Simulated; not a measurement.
# V2H: one contact scaled

One table from this session's results is given with a row withheld; the runs are named, their logs left out.

The COD entry's cell or inner coordinates are ideal or old and differ from later refinements, so a difference from it is no clean test against experiment.

Program: an electronic-structure code. Level of theory: DFT, PBEsol, PAW with the program's default frozen-core files, scalar-relativistic. These are calculated values, not measurements.

2 further runs of the same task are left out: 2 that didn't finish. Runs told in other sessions of the task aren't counted.

### Starting point

Symmetry: C2/m, No. 12, monoclinic system. The conventional cell has a = 4.460 Å, b = 3.000 Å, c = 4.460 Å, α = 90.00°, β = 95.50°, γ = 90.00°. Around V (site symmetry m) lie 1 H at 1.65 Å. Around H (site symmetry 2/m) lie 2 V at 1.65 Å.

Structure file:

```cif
data_structure
_symmetry_space_group_name_H-M 'C2/m'
_symmetry_Int_Tables_number 12
_cell_length_a 4.4600
_cell_length_b 3.0000
_cell_length_c 4.4600
_cell_angle_alpha 90.000
_cell_angle_beta 95.500
_cell_angle_gamma 90.000
_cell_volume 59.40
loop_
_atom_site_label
_atom_site_type_symbol
_atom_site_symmetry_multiplicity
_atom_site_Wyckoff_symbol
_atom_site_fract_x
_atom_site_fract_y
_atom_site_fract_z
_atom_site_occupancy
V1 V 4 i 0.75000 0.00000 0.75000 1
H1 H 2 b 0.50000 0.00000 0.00000 1
```

The file gives the conventional cell by its symmetry; the runs use the cell typed in the input.

Atoms are numbered in the order of the input: V1, V2, H3.

Set-up of the first run:

Contents of input.yaml:

```yaml
crystal:
  lattice:
    - [2.23, -1.5, 0.0]
    - [2.23, 1.5, 0.0]
    - [-0.4274720562, 0.0, 4.4394670447]
  atoms:
    - { symbol: V, position: [0.75, 0.75, 0.75], spin: 1.5 }
    - { symbol: V, position: [0.25, 0.25, 0.25], spin: 1.5 }
    - { symbol: H, position: [0.5, 0.5, 0.0] }
magnetization:
  spin_polarized: true
kpoints:
  mp_grid: { grid: [11, 11, 6] }
scf:
  occupations: { method: fermi_dirac, width: 0.05 }
hamiltonian:
  xc: pbesol
  pseudopotentials: { kind: paw }
output:
  forces: true
  stress: true
  eigenvalues: true
  populations: true
```

Launch:

```console
> dft run input.yaml --threads 1 --pin off --max-ram 3072MiB --backend cpu --events-out ev --progress --plain --runs-dir out
```

Steps of the session up to this table: Shortest bond scaled by 1, PAW; Shortest bond scaled by 1.12, PAW; Shortest bond scaled by 1.05, PAW; Shortest bond scaled by 0.8, PAW; Shortest bond scaled by 0.75, PAW.

One table of the session follows, with a row left open; its other results are not shown here.

```
method  length (Å)  F from the given length (eV/cell)  force along the bond (eV/Å)  largest force (eV/Å)
   PAW       1.238                                  ?                            ?                     ?
   PAW       1.321                              1.431                        9.085                 9.498
   PAW       1.651                              0.000                        0.905                 1.824
   PAW       1.733                             -0.028                       -0.192                 2.236
   PAW       1.849                              0.068                       -1.417                 2.965
```

**Question.** Estimate the row for PAW, 1.238.

As computed: F from the given length (eV/cell): 2.326; force along the bond (eV/Å): 12.743; largest force (eV/Å): 13.091. In the column «F from the given length (eV/cell)» it is the highest.

To keep in mind: Warnings in the runs' records: seeded moment not kept.

Run times: 5 timed runs behind this (inputs of 3 atoms) took 19 to 38 s of wall time each (median 34 s), on one thread of Intel Xeon Platinum 8259CL (Skylake/Cascade Lake). The hosts were shared, and the program was a development build.
